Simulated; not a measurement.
**AgF (Fm-3m), two-dimensional strain map**

All numbers below come from DFT LDA, scalar-relativistic, plane waves, PAW. Settings: plane waves to 420 eV, k-mesh 16×16×16 (Γ-centred), Gaussian smearing 0.15 eV. No spin polarisation. Energies are free energies at this smearing, counted from the undisturbed cell; pressure is positive in compression.

Zero of the scan (as given, not relaxed at this level; it stands at -6.3 GPa):

```
CELL_PARAMETERS angstrom
0.00000 2.46000 2.46000
2.46000 0.00000 2.46000
2.46000 2.46000 0.00000
ATOMIC_POSITIONS crystal
Ag 0.00000 0.00000 0.00000
F 0.50000 0.50000 0.50000
```

The cell is strained by p along both x and y and by q along z, fractional coordinates fixed. Points are written (p, q).

Energy above the undisturbed cell in meV/atom (a dash: not computed):

| p \ q | -0.080 | 0.000 | 0.080 |
| --- | --- | --- | --- |
| -0.080 | 118.6 | 24.2 | 14.7 |
| 0.000 | -17.2 | 0.0 | 58.3 |
| 0.080 | 45.9 | 143.9 | – |

Pressure in GPa:

| p \ q | -0.080 | 0.000 | 0.080 |
| --- | --- | --- | --- |
| -0.080 | 25.4 | 11.7 | 4.9 |
| 0.000 | 1.3 | -6.3 | -9.5 |
| 0.080 | -7.4 | -11.7 | – |

Cost: 8 of the runs behind this (LDA single point; inputs of 2 atoms) needed 3.9 to 10 s of wall time each (median 8.4 s), on one thread (processor not recorded). The program was a development build.
